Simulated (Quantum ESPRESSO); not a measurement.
The system is AgI (Iodargyrite).

```xyz
4
Lattice="4.5900 0.0000 0.0000 -2.2950 3.9751 0.0000 0.0000 0.0000 7.5200" Properties=species:S:1:pos:R:3 pbc="T T T"
I     0.0000    2.6500    3.7600
I     2.2950    1.3250    0.0000
Ag    0.0000    2.6500    0.9776
Ag    2.2950    1.3250    4.7376
```

Base run:

| Item | Value |
| --- | --- |
| Program | Quantum ESPRESSO 7.5 |
| Functional | PBEsol |
| Potentials or basis | SSSP 1.3 efficiency PBE |
| Cutoff | 816 eV |
| Density cutoff | 5987 eV |
| k mesh | 7 × 7 × 4 |
| Occupations | fermi-dirac, width 0.05 eV |
| Spin | no spin polarisation |

Its results: band gap on the k mesh 1.24 eV, direct; pressure -0.6 GPa; largest force 0.084 eV/Å.

Question: The run is repeated on the same cell with these changes: hubbard terms from none to Ag d U = 8 eV. What comes out?

Answer: Band gap on the k mesh 1.77 eV, direct; pressure 0.5 GPa; largest force 0.094 eV/Å.

The U term pushes filled and empty states of the shell apart.

Caveats: the potentials were made for another functional, which shifts forces and pressure; spin-orbit coupling is left out, which moves the levels of the heavy elements.

Wall times with 4 atoms in the input: PBEsol single point, 3 min; PBEsol+U single point, 3.3 min. They ran on 2 MPI ranks of Intel Xeon at 2.5 GHz (Skylake/Cascade Lake). Launch command of the longer: `OMP_NUM_THREADS=1 mpirun -n 2 pw.x -nk 2 -in pw.in > pw.out`. The times give a sense of scale, and aren't a controlled comparison. The hosts were shared, so the times are rough.
